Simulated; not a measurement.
Input, command and steps of a relaxation.

```yaml
crystal:
  lattice:
    - [4.07851334, 0.0, 0.0]
    - [0.0, 4.07851334, 0.0]
    - [0.0, 0.0, 4.07851334]
  atoms:
    - { symbol: Ba, position: [0.0, 0.0, 0.0] }
    - { symbol: Zn, position: [0.5, 0.5, 0.5] }
basis:
  ecutwfc: 420
kpoints:
  mp_grid: { grid: [10, 10, 10] }
hamiltonian:
  xc: pbe
scf:
  occupations: { method: gaussian, width: 0.1 }
output:
  forces: true
  stress: true
  eigenvalues: true
relax:
  adjacent_minimum: "off"
  f_tol: 0.02
  max_steps: 70
  cell: { stress_tol: 0.1 }
```

```bash
dft run input.yaml --threads 2 --pin off --max-ram 5120MiB --backend cpu --events-out ev --progress --plain --runs-dir out
```

These are results of DFT PBE, scalar-relativistic, plane waves, PAW, not measurements.

Of 4 frames 4 are shown, positions in Å and forces in eV/Å; the SCF threshold varies from step to step. Steps run on the plane waves of an earlier cell, with a Pulay correction in the pressure. The basis is chosen afresh for the last frame, the zero of the energies, and can be on the way; energy and pressure step there, also at an unchanged geometry.

```xyz
2
Lattice="4.0785 0.0000 0.0000 0.0000 4.0785 0.0000 0.0000 0.0000 4.0785" Properties=species:S:1:pos:R:3:forces:R:3 pbc="T T T" step=1 free_energy_over_end_meV_per_atom=0.54 pressure_GPa=0.33
Ba    0.0000    0.0000    0.0000    0.0000    0.0000    0.0000
Zn    2.0393    2.0393    2.0393    0.0000    0.0000    0.0000
2
Lattice="4.0898 0.0000 0.0000 0.0000 4.0898 0.0000 0.0000 0.0000 4.0898" Properties=species:S:1:pos:R:3:forces:R:3 pbc="T T T" step=2 free_energy_over_end_meV_per_atom=0.15 pressure_GPa=0.15
Ba    0.0000    0.0000    0.0000    0.0000    0.0000    0.0000
Zn    2.0449    2.0449    2.0449    0.0000    0.0000    0.0000
2
Lattice="4.0994 0.0000 0.0000 0.0000 4.0994 0.0000 0.0000 0.0000 4.0994" Properties=species:S:1:pos:R:3:forces:R:3 pbc="T T T" step=3 free_energy_over_end_meV_per_atom=0.06 pressure_GPa=0.00
Ba    0.0000    0.0000    0.0000    0.0000    0.0000    0.0000
Zn    2.0497    2.0497    2.0497    0.0000    0.0000    0.0000
2
Lattice="4.0994 0.0000 0.0000 0.0000 4.0994 0.0000 0.0000 0.0000 4.0994" Properties=species:S:1:pos:R:3:forces:R:3 pbc="T T T" step=4 free_energy_over_end_meV_per_atom=0.00 pressure_GPa=0.00
Ba    0.0000    0.0000    0.0000    0.0000    0.0000    0.0000
Zn    2.0497    2.0497    2.0497    0.0000    0.0000    0.0000
```

The run took 9.5 s on 2 threads of Arm Neoverse V1, with other jobs on the host, peak memory 0.39 GiB.